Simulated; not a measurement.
Ge:

```
Ge
1.0
     0.00000    2.82891    2.82891
     2.82891    0.00000    2.82891
     2.82891    2.82891    0.00000
Ge
2
Direct
  0.75000 0.75000 0.75000
  0.50000 0.50000 0.50000
```

Program: an electronic-structure code. Alike in all runs: task band structure; potentials or basis all-electron LAPW, scalar-relativistic; no spin polarisation; cell as given; k mesh 8 × 8 × 8; smearing fermi-dirac 0.05 eV; basis error allowed 0.001 eV/atom.

Problem. Order these runs on this cell by their pressure, lowest first.
A. level LDA; cutoff (eV) 317
B. level PBE; cutoff (eV) 316
C. level r2SCAN; cutoff (eV) 316

Solution. A (-1.3 GPa), C (0.7 GPa), B (3.6 GPa).

Cost: 3 timed runs behind this (inputs of 2 atoms) took 13 to 16 s of wall time each, on one thread of AMD EPYC 7R43 (Zen 3). The hosts were shared with other jobs. The program was a development build.
